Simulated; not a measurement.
H2S in its lowest state found on the top face of a (111) slab of Rh (Fm-3m (No. 225)), 4 planes, outer planes Rh (top) and Rh (bottom); 1 a cell of 24.93 Å², its atoms last:

```
CELL_PARAMETERS angstrom
5.36480 0.00000 0.00000
-2.68240 4.64605 0.00000
0.00000 0.00000 26.02051
ATOMIC_POSITIONS crystal
Rh 0.33333 0.16667 0.32667
Rh 0.33333 0.66667 0.32667
Rh 0.83333 0.16667 0.32667
Rh 0.83333 0.66667 0.32667
Rh 0.66667 0.33333 0.41084
Rh 0.66667 0.83333 0.41084
Rh 0.16667 0.33333 0.41084
Rh 0.16667 0.83333 0.41084
Rh 0.99945 0.49900 0.49401
Rh 0.99953 0.00047 0.49401
Rh 0.50004 0.50003 0.49316
Rh 0.49994 0.99997 0.49398
Rh 0.33362 0.66568 0.57670
Rh 0.33358 0.16794 0.57673
Rh 0.83299 0.66647 0.57667
Rh 0.83281 0.16642 0.58214
S 0.83248 0.16594 0.66904
H 0.62899 0.23805 0.68214
H 0.64895 0.88451 0.68219
```

These are results of an electronic-structure code, DFT PBE+D3(BJ), scalar-relativistic, plane waves, PAW, not measurements. Cutoff 420 eV; k points 6×6×1 on the computed 19-atom cell (Γ-centred); Gaussian smearing, width 0.10 eV; no spin polarisation. A dipole correction removes the field between periodic images along c.

The clean top face has a work function of 5.14 eV. Adsorption changes the slab's dipole along +c by Δp = +0.2343 e·Å a cell (+1.13 D an adsorbate).

(1) What change of work function does the Helmholtz equation give?

(2) How does that compare with the calculation?

(3) What does the sign say about the electrons?

Results:

(1) A sheet of dipoles makes a step in an electron's potential energy of −e·Δp/(ε0·A), and e/ε0 = 180.95 eV·Å for Δp in e·Å: −180.95 × (0.2343)/24.93 = -1.70 eV. This is the change of φ(top) − φ(bottom). If the bottom face is unmoved, φ(top) becomes 3.44 eV.

(2) φ(top) changes by -1.71 eV and φ(bottom) by -0.01 eV, so their difference changes by -1.70 eV. The bottom face hardly moves.

(3) The change of dipole points out of the surface, so the work function falls. The molecule's own dipole can set this sign. Δp also holds the adsorbate's own dipole and the moves of the surface atoms, so it isn't a charge transfer alone.

Wall times, where recorded: PBE+D3(BJ) cell relaxation, 2.8 s on 4 threads; PBE+D3(BJ) relaxation (4 runs, 3 to 19 atoms), 29 s to 8.3 min each on 1 to 4 threads. They ran on Arm Neoverse V1 or Intel Xeon 6975P-C (Granite Rapids), where recorded. Launch command of the longest: `dft run input.yaml --threads 4 --pin off --max-ram 10240MiB --backend cpu --events-out ev --progress --plain --runs-dir out`. The times give a sense of scale, and aren't a controlled comparison. Some hosts were shared, and the program was a development build.
